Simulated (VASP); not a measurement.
Zr:

```
Zr
1.0
    -1.81000    1.81000    1.81000
     1.81000   -1.81000    1.81000
     1.81000    1.81000   -1.81000
Zr
1
Direct
  0.00000 0.00000 0.00000
```

This isn't the form of Zr at room conditions, which is hcp.

| Property | Result |
| --- | --- |
| Program | VASP 6.6.1 |
| Task | relaxation of cell and atoms |
| Functional | PBEsol |
| Potentials or basis | VASP PAW PBE potentials, release 64 (Zr_sv) |
| Cutoff | 600 eV |
| k mesh | 10 × 10 × 10 |
| Occupations | fermi-dirac, width 0.05 eV |
| Spin | no spin polarisation |

At the start: pressure -6.9 GPa; volume 23.72 Å³/atom.

**Question.** Where does the relaxation end?

**Answer.** Over 3 steps the energy falls by 46.2 meV/atom and the volume is 21.75 Å³/atom (-8.3 %); space group Im-3m (No. 229, to 0.05 Å).

The path:
```
step  energy change (eV)  largest force (eV/Å)  pressure (GPa)  volume (Å³)
   1              0.0000                0.0000           -6.92        23.72
   2             -0.0182                0.0000            6.80        20.38
   3             -0.0462                0.0000           -0.03        21.75
```

Final structure:
```
Zr
1.0
    -1.75852    1.75852    1.75852
     1.75852   -1.75852    1.75852
     1.75852    1.75852   -1.75852
Zr
1
Direct
  0.00000 0.00000 0.00000
```

Caveat: the PAW data sets were made with another functional, which shifts forces and pressure a little.

Time and hardware: the PBEsol cell relaxation behind this took 2 min on one MPI rank of Intel Xeon Platinum 8175M (Skylake/Cascade Lake). Command: `mpirun -np 1 vasp_std > vasp.out`. The host was shared with other jobs.
